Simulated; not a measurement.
Band table of MgSe

```
Mg Se
1.0
     0.00000    2.42728    2.42728
     2.42728    0.00000    2.42728
     2.42728    2.42728    0.00000
Mg Se
1 1
Direct
  0.00000 0.00000 0.00000
  0.50000 0.50000 0.50000
```

The base volume is that of a database entry, so it needn't be at zero pressure; the structure needn't be the stable phase, at rest or compressed.

All numbers are r²SCAN results (scalar-relativistic) from the program, with a Γ-centred 9×9×9 k mesh, Fermi–Dirac smearing of 0.03 eV, no spin polarisation. Methods: LAPW: all electrons, basis error target 1 meV/atom.

This run: volume at 0.7 of the series' base cell.

Path points, in fractions of the reciprocal vectors: Γ (0.000, 0.000, 0.000), X (0.500, 0.000, 0.500), U (0.625, 0.250, 0.625), K (0.375, 0.375, 0.750), L (0.500, 0.500, 0.500), W (0.500, 0.250, 0.750). The distance column jumps between branches of the path. Levels in eV from the valence-band top; bands 14 to 19, counted from the lowest band of the run. The gap is 3.06 eV, the pressure 49.3 GPa.

```
# k(1/Å) point b14 b15 b16 b17 b18 b19
0.000 Γ -16.00 0.00 0.00 0.00 6.71 7.62
0.216 - -15.86 -0.66 -0.32 -0.32 6.93 7.40
0.431 - -15.45 -2.09 -1.02 -1.02 5.71 7.53
0.647 - -14.82 -3.67 -1.78 -1.78 4.60 5.78
0.863 - -14.07 -5.13 -2.38 -2.38 3.78 4.31
1.079 - -13.38 -6.23 -2.77 -2.77 3.27 3.38
1.294 X -13.09 -6.66 -2.90 -2.90 3.06 3.10
1.371 - -13.08 -6.64 -3.02 -2.89 3.09 3.26
1.447 - -13.07 -6.59 -3.34 -2.85 3.16 3.75
1.523 - -13.06 -6.49 -3.77 -2.78 3.26 4.46
1.599 - -13.05 -6.36 -4.25 -2.69 3.41 5.34
1.676 - -13.06 -6.19 -4.71 -2.57 3.59 6.32
1.752 U -13.08 -5.98 -5.12 -2.43 3.81 7.36
2.544 K -13.08 -5.98 -5.12 -2.43 3.81 7.36
2.773 - -13.33 -5.81 -5.14 -1.90 4.69 9.80
3.002 - -13.94 -5.53 -4.02 -1.27 5.80 8.83
3.231 - -14.70 -4.42 -2.72 -0.68 6.93 7.81
3.460 - -15.39 -2.77 -1.39 -0.27 7.23 7.44
3.688 - -15.84 -0.97 -0.38 -0.06 7.17 7.32
3.917 Γ -16.00 0.00 0.00 0.00 6.71 7.62
4.104 - -15.89 -0.75 -0.10 -0.10 6.88 7.82
4.291 - -15.58 -2.38 -0.37 -0.37 6.31 8.22
4.478 - -15.10 -4.16 -0.68 -0.68 5.70 8.00
4.665 - -14.52 -5.75 -0.95 -0.95 5.26 7.51
4.851 - -13.99 -6.92 -1.14 -1.14 5.00 7.16
5.038 L -13.75 -7.37 -1.20 -1.20 4.91 7.04
5.191 - -13.71 -7.29 -1.63 -1.30 5.33 6.76
5.343 - -13.59 -7.06 -2.60 -1.61 6.08 6.29
5.496 - -13.41 -6.68 -3.64 -2.12 6.02 6.70
5.648 - -13.21 -6.18 -4.52 -2.79 6.07 7.31
5.801 - -13.05 -5.64 -5.11 -3.47 6.36 7.99
5.953 W -12.98 -5.32 -5.32 -3.84 6.58 8.56
6.061 - -12.99 -5.72 -4.86 -3.79 6.13 7.18
6.169 - -13.01 -6.05 -4.37 -3.64 5.28 5.93
6.277 - -13.04 -6.32 -3.86 -3.42 4.43 4.83
6.385 - -13.06 -6.51 -3.39 -3.18 3.71 3.93
6.493 - -13.08 -6.62 -3.04 -2.98 3.23 3.32
6.600 X -13.09 -6.66 -2.90 -2.90 3.06 3.10
```

Run time: the run behind this (2 atoms in its input) took 7.5 s (wall time) on one thread of Intel Xeon Platinum 8488C (Sapphire Rapids), with a peak memory of 0.37 GiB. Launch command: `dft run input.yaml --threads 1 --pin off --max-ram 2048MiB --backend cpu --events-out ev --progress --plain --runs-dir out`. The host was shared, so the time is rough. The program was a development build.
